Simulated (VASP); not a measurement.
# GaP in VASP: one cell, several levels of theory

What does VASP give for zincblende GaP, the cell held fixed? Runs: PBE, r2SCAN. The results are then set beside those of the unnamed code for the same cell.

Code: VASP 6.6.1. PAW datasets, plane waves. Spin-unpolarised throughout; all numbers are computed.

**The experiment to reproduce.**

From “Stacking defects in GaP nanowires: Electronic structure and optical properties”, 2018, arxiv:1810.01194, for a bulk crystal of GaP at 10 K: band gap 2.34 eV (indirect).

How close the calculation comes is told below.

**1. The structure to begin with**

The cell comes from an earlier relaxation with r2SCAN in another program.

The symmetry is F-43m (No. 216, cubic); conventional cell a = 5.451 Å, 20.24 Å³ an atom. Near Ga stand 4 P at 2.36 Å; near P stand 4 Ga at 2.36 Å.

Coordinates:

```
CELL_PARAMETERS angstrom
0.00000 2.72540 2.72540
2.72540 0.00000 2.72540
2.72540 2.72540 0.00000
ATOMIC_POSITIONS crystal
Ga 0.00000 0.00000 0.00000
P 0.25000 0.25000 0.25000
```

**2. PBE**

The input, INCAR:

```
ENCUT = 520.000000
SIGMA = 0.020000
EDIFF = 1.00e-07
GGA = PE
PREC = Accurate
IBRION = -1
ISIF = 2
ISMEAR = -1
NBANDS = 16
NELM = 120
NSW = 0
LASPH = .TRUE.
LCHARG = .FALSE.
LWAVE = .FALSE.
LREAL = .FALSE.
```

The input, KPOINTS:

```
KPOINTS created by Atomic Simulation Environment
0
Gamma
8 8 8
0 0 0
```

The input, KPOINTS_OPT:

```
special points
7
Reciprocal
0.0000000000 0.0000000000 0.0000000000 1
-0.5000000000 -0.5000000000 0.0000000000 1
-0.3750000000 -0.3750000000 0.2500000000 1
-0.3750000000 0.0000000000 0.3750000000 1
0.0000000000 0.0000000000 0.5000000000 1
-0.5000000000 -0.2500000000 0.2500000000 1
0.0000000000 0.4244790000 0.4244790000 1
```

The input, POSCAR:

```
Ga P
 1.0000000000000000
    -0.0000000000000000    2.7253992946765000    2.7253992946765000
     2.7253992946765000    0.0000000000000000    2.7253992946765000
     2.7253992946765000    2.7253992946765000    0.0000000000000000
 Ga  P
   1   1
Cartesian
  0.0000000000000000 -0.0000000000000000 -0.0000000000000000
  1.3626996473382502  1.3626996473382502  1.3626996473382502
```

Potentials: the recommended PBE PAW datasets, 18 valence electrons in the neutral cell.

Started as:

```sh
$ mpirun -np 1 vasp_std
```

Standard output, without the iteration lines:

```text
POSCAR found type information on POSCAR GaP
 POSCAR found :  2 types and       2 ions
 LDA part: xc-table for (Slater+PW92), standard interpolation
 POSCAR, INCAR and KPOINTS ok, starting setup
 FFT: planning ... GRIDC
 FFT: planning ... GRID_SOFT
 FFT: planning ... GRID
 WAVECAR not read
 entering main loop
 Start KPOINTS_OPT (optional k-point list driver)
k-point batch [1-7\7]
```

OSZICAR:

```text
N       E                     dE             d eps       ncg     rms          rms(c)
DAV:   1     0.776017221012E+02    0.77602E+02   -0.90855E+03   960   0.161E+03
DAV:   2    -0.355796138116E+01   -0.81160E+02   -0.77395E+02  1040   0.302E+02
DAV:   3    -0.929559644265E+01   -0.57376E+01   -0.57208E+01  1176   0.636E+01
DAV:   4    -0.938376476806E+01   -0.88168E-01   -0.88151E-01  1160   0.848E+00
DAV:   5    -0.938556689843E+01   -0.18021E-02   -0.18020E-02  1184   0.104E+00    0.425E+00
DAV:   6    -0.914255799318E+01    0.24301E+00   -0.37730E-01  1424   0.105E+01    0.281E+00
DAV:   7    -0.911539361343E+01    0.27164E-01   -0.95543E-02  1256   0.207E+00    0.112E+00
DAV:   8    -0.911568575735E+01   -0.29214E-03   -0.13358E-02  1072   0.140E+00    0.196E-01
DAV:   9    -0.911608166245E+01   -0.39591E-03   -0.13257E-03  1184   0.503E-01    0.797E-02
DAV:  10    -0.911615271315E+01   -0.71051E-04   -0.11141E-04  1416   0.116E-01    0.385E-02
DAV:  11    -0.911622376550E+01   -0.71052E-04   -0.96373E-05  1096   0.797E-02    0.496E-03
DAV:  12    -0.911622345086E+01    0.31463E-06   -0.26268E-06  1128   0.206E-02    0.315E-03
DAV:  13    -0.911622374146E+01   -0.29059E-06   -0.79577E-07  1192   0.730E-03    0.191E-03
DAV:  14    -0.911622377526E+01   -0.33797E-07   -0.24470E-08   872   0.125E-03
   1 F= -.91162238E+01 E0= -.91162238E+01  d E =-.190357E-11
       N       E                     dE             ncg
DAV:   1     0.540032931515E+03   -0.38812E+04      224
DAV:   2    -0.608080974519E+02   -0.60084E+03      248
DAV:   3    -0.109745290985E+03   -0.48937E+02      304
DAV:   4    -0.110457176412E+03   -0.71189E+00      264
DAV:   5    -0.110470783555E+03   -0.13607E-01      296
DAV:   6    -0.110471403282E+03   -0.61973E-03      320
DAV:   7    -0.110471408212E+03   -0.49301E-05      312
DAV:   8    -0.110471408303E+03   -0.90813E-07      240
```

The lines after F= are the extra pass for the points of KPOINTS_OPT, at fixed density; their E is not a total energy.

From OUTCAR:

```text
k-points           NKPTS =     29   k-points in BZ     NKDIM =     29   number of bands    NBANDS=     16

   NELECT =      18.0000    total number of electrons

   dimension x,y,z NGX =    30 NGY =   30 NGZ =   30
   dimension x,y,z NGXF=    60 NGYF=   60 NGZF=   60

  energy-cutoff  :      520.00
  volume of cell :       40.49
      direct lattice vectors                 reciprocal lattice vectors
     0.000000000  2.725399295  2.725399295    -0.183459356  0.183459356  0.183459356
     2.725399295  0.000000000  2.725399295     0.183459356 -0.183459356  0.183459356
     2.725399295  2.725399295  0.000000000     0.183459356  0.183459356 -0.183459356

 k-points in reciprocal lattice and weights: KPOINTS created by Atomic Simulation Env
   0.00000000  0.00000000  0.00000000       0.002
   0.12500000  0.00000000  0.00000000       0.016
   0.25000000  0.00000000  0.00000000       0.016
   0.37500000  0.00000000  0.00000000       0.016
   0.50000000  0.00000000  0.00000000       0.008
   0.12500000  0.12500000  0.00000000       0.012
   0.25000000  0.12500000  0.00000000       0.047
   0.37500000  0.12500000  0.00000000       0.047
[... 21 more k-points ...]

 E-fermi :   5.0859

 k-point     1 :       0.0000    0.0000    0.0000
  band No.  band energies     occupation
      1      -9.9002      2.00000
      2      -9.9002      2.00000
      3      -9.9002      2.00000
      4      -9.8005      2.00000
      5      -9.8005      2.00000
      6      -7.8397      2.00000
      7       4.6509      2.00000
      8       4.6509      2.00000
      9       4.6509      2.00000
     10       6.4759      0.00000
     11       8.5402      0.00000
     12       8.5402      0.00000
     13       8.5402      0.00000
     14      13.4569      0.00000
     15      14.4379      0.00000
     16      14.4379      0.00000

 k-point     2 :       0.1250    0.0000    0.0000
  band No.  band energies     occupation
      1      -9.9139      2.00000
      2      -9.8955      2.00000
      3      -9.8955      2.00000
      4      -9.8006      2.00000
      5      -9.8006      2.00000
      6      -7.6373      2.00000
      7       3.0229      2.00000
      8       4.4214      2.00000
      9       4.4214      2.00000
     10       7.1006      0.00000
     11       8.8900      0.00000
     12       8.8900      0.00000
     13       9.1222      0.00000
     14      13.8154      0.00000
     15      13.8154      0.00000
     16      14.3525      0.00000

 k-point     3 :       0.2500    0.0000    0.0000
  band No.  band energies     occupation
      1      -9.9440      2.00000
      2      -9.8855      2.00000
      3      -9.8855      2.00000
      4      -9.7993      2.00000
      5      -9.7993      2.00000
      6      -7.0639      2.00000
      7       0.7766      2.00000
      8       3.9889      2.00000
      9       3.9889      2.00000
     10       6.8070      0.00000
     11       9.3968      0.00000
     12       9.3968      0.00000
     13      11.0025      0.00000
     14      13.6328      0.00000
     15      13.6328      0.00000
     16      14.5795      0.00000

 k-point     4 :       0.3750    0.0000    0.0000
  band No.  band energies     occupation
      1      -9.9711      2.00000
      2      -9.8778      2.00000
      3      -9.8778      2.00000
      4      -9.7955      2.00000
      5      -9.7955      2.00000
      6      -6.2642      2.00000
      7      -1.1147      2.00000
      8       3.6541      2.00000
      9       3.6541      2.00000
     10       6.4519      0.00000
     11       9.4430      0.00000
     12       9.4430      0.00000
     13      12.6716      0.00000
     14      14.5004      0.00000
     15      14.8298      0.00000
     16      14.8298      0.00000

 k-point     5 :       0.5000    0.0000    0.0000
  band No.  band energies     occupation
      1      -9.9817      2.00000
      2      -9.8754      2.00000
      3      -9.8754      2.00000
      4      -9.7932      2.00000
      5      -9.7932      2.00000
      6      -5.7742      2.00000
      7      -1.9793      2.00000
      8       3.5337      2.00000
      9       3.5337      2.00000
     10       6.3228      0.00000
     11       9.3722      0.00000
     12       9.3722      0.00000
     13      12.9373      0.00000
     14      15.5392      0.00000
     15      16.3376      0.00000
     16      16.3376      0.00000

 k-point     6 :       0.1250    0.1250    0.0000
  band No.  band energies     occupation
      1      -9.9227      2.00000
      2      -9.8910      2.00000
      3      -9.8910      2.00000
      4      -9.8046      2.00000
      5      -9.7974      2.00000
      6      -7.5701      2.00000
      7       3.1020      2.00000
      8       4.0038      2.00000
      9       4.0038      2.00000
     10       7.6240      0.00000
     11       8.1545      0.00000
     12       9.4853      0.00000
     13       9.4853      0.00000
     14      12.7678      0.00000
     15      14.6823      0.00000
     16      14.7194      0.00000

 k-point     7 :       0.2500    0.1250    0.0000
  band No.  band energies     occupation
      1      -9.9464      2.00000
      2      -9.8826      2.00000
      3      -9.8805      2.00000
      4      -9.8077      2.00000
      5      -9.7944      2.00000
      6      -7.1193      2.00000
      7       1.3728      2.00000
      8       3.5174      2.00000
      9       3.5493      2.00000
     10       7.5897      0.00000
     11       8.5677      0.00000
     12      10.2195      0.00000
     13      10.3426      0.00000
     14      12.6977      0.00000
     15      14.6781      0.00000
     16      15.7889      0.00000

 k-point     8 :       0.3750    0.1250    0.0000
  band No.  band energies     occupation
      1      -9.9701      2.00000
      2      -9.8759      2.00000
      3      -9.8718      2.00000
      4      -9.8059      2.00000
      5      -9.7916      2.00000
      6      -6.3769      2.00000
      7      -0.5320      2.00000
      8       2.9750      2.00000
      9       3.2281      2.00000
     10       7.3810      0.00000
     11       9.0772      0.00000
     12      10.3330      0.00000
     13      11.0630      0.00000
     14      14.3187      0.00000
     15      15.4988      0.00000
     16      15.5381      0.00000

[... the tables of k-points 9 to 29 left out ...]

  Total        0.6234360      0.6234360      0.6234360     -0.0000000      0.0000000     -0.0000000
  in kB       24.6707317     24.6707317     24.6707317     -0.0000000      0.0000000     -0.0000000
  external PRESSURE =      24.6707317 kB  Pullay stress =       0.0000000 kB

 POSITION                                       TOTAL-FORCE (eV/Angst)
 -----------------------------------------------------------------------------------
      0.00000      0.00000      0.00000        -0.000000     -0.000000     -0.000000
      1.36270      1.36270      1.36270         0.000000      0.000000      0.000000
 -----------------------------------------------------------------------------------
    total drift:                                0.000002      0.000002      0.000002

  FREE ENERGIE OF THE ION-ELECTRON SYSTEM (eV)
  ---------------------------------------------------
  free  energy   TOTEN  =        -9.1162237753 eV

  energy  without entropy=       -9.1162237753  energy(sigma->0) =       -9.11622378
```

Hardware: 1 MPI rank of Intel Xeon Platinum 8488C, shared host.

The levels at the points of KPOINTS_OPT are read from vasprun.xml.

Levels at the named points, in eV from the top of band v (v: the last filled band by count, c: the next):

```tsv
point	v−1	v	c	c+1
Γ	0.00	0.00	1.83	3.89
X	-2.68	-2.68	1.66	1.82
U	-3.93	-2.25	2.19	4.80
K	-3.93	-2.25	2.19	4.80
L	-1.12	-1.12	1.67	4.72
W	-3.57	-3.42	4.71	4.86
```

PBE gives an indirect gap of 1.59 eV, from Γ to (0.00, 0.42, 0.42); the least direct gap is 1.83 eV. Pressure: 2.47 GPa; the forces vanish within 0.01 eV/Å.

[end of part 1 of 2]
